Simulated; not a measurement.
Computed with DFT PBE, scalar-relativistic, plane waves, PAW.

Plane waves to 420 eV, a k mesh through Γ of 12×12×12 on the computed 4-atom cell and Gaussian smearing (0.02 eV); no spin polarisation.

Structure with the computed forces (eV/Å) in the last three columns:

```xyz
4
Lattice="1.5623 0.9020 5.6319 -1.5623 0.9020 5.6319 0.0000 -1.8040 5.6319" Properties=species:S:1:pos:R:3:forces:R:3 pbc="T T T" pressure_GPa=7.66
Na    0.0000    0.0000    8.4479    0.0000    0.0000   -0.0440
Ta    0.0000    0.0000    0.0000    0.0000    0.0000    0.9830
N     0.0000    0.0000   12.3538    0.0000    0.0000    0.7170
N     0.0000    0.0000    4.6319    0.0000    0.0000   -1.6560
```

Stress tensor (GPa, compression positive):

```
7.16 0.00 0.00
0.00 7.16 0.00
0.00 0.00 8.66
```

Spin–orbit coupling is left out, which can shift energies with elements as heavy as these.

Timing: the PBE single point behind this (4 atoms in its input) took 13 s (wall time) on one thread (processor not recorded). The program was a development build.
